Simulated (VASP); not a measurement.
A run of VASP 6.6.1:

File INCAR:

```
SYSTEM = Li9Sb3S8
  PREC = Accurate
  ENCUT = 520
  EDIFF = 1E-6
  ISMEAR = 0
  SIGMA = 0.05
  LREAL = Auto
  LASPH = .True.
  NELM = 100
  ALGO = Fast
  ISIF = 2
  LWAVE = .False.
  LCHARG = .False.
  GGA = PE
  NBANDS = 61
```

File KPOINTS:

```
Automatic mesh
0
Gamma
  4 4 2
  0 0 0
```

Contents of POSCAR:

```
Li9Sb3S8
1.0
    5.3691359189     -3.0998720681      2.8259218411
   -5.3691359189     -3.0998720681      2.8259218411
    0.0000000000     -6.1997441362     -7.0648046027
Li Sb S
9 3 8
Direct
    0.7097823980      0.2186294611      0.3610298003
    0.3262520661      0.8904240060      0.6704883234
    1.0061581672      0.5815447878      0.0086692284
    0.2186294611      0.7097823980      0.3610298003
    0.8904240060      0.3262520661      0.6704883234
    0.5815447878      1.0061581672      0.0086692284
    0.8030918849      0.8030918849      0.6257216072
    0.4903391623      0.4903391623      0.9299938788
    0.0393369255      0.0393369255      0.2897234454
    0.3718587664      0.3718587664      0.6091036215
    0.0592211009      0.0592211009      0.9560557479
    0.6827625896      0.6827625896      0.2899848583
    0.5414527095      0.8940129995      0.4638918900
    0.2112529822      0.5553624748      0.7864111143
    0.8893692256      0.2471198317      0.1240942324
    0.8940129995      0.5414527095      0.4638918900
    0.5553624748      0.2112529822      0.7864111143
    0.2471198317      0.8893692256      0.1240942324
    0.0843781641      0.0843781641      0.5546241574
    0.7725431493      0.7725431493      0.8918168975
```

Potentials or basis: VASP PAW PBE potentials, release 64 (Li_sv, Sb, S).

Launch:

```sh
$ cat potpaw_PBE.64/Li_sv/POTCAR potpaw_PBE.64/Sb/POTCAR potpaw_PBE.64/S/POTCAR > POTCAR
$ mpirun -np 1 vasp_std > vasp.out
```

Hardware: 1 thread of Intel(R) Xeon(R) 6975P-C (Granite Rapids), with other jobs on the host.

How long does it take, and how much memory?

It took 11 min on 1 thread of Intel(R) Xeon(R) 6975P-C (Granite Rapids), with other jobs on the host, peak memory 0.59 GiB. Counts: scf iterations 33, k points 14.
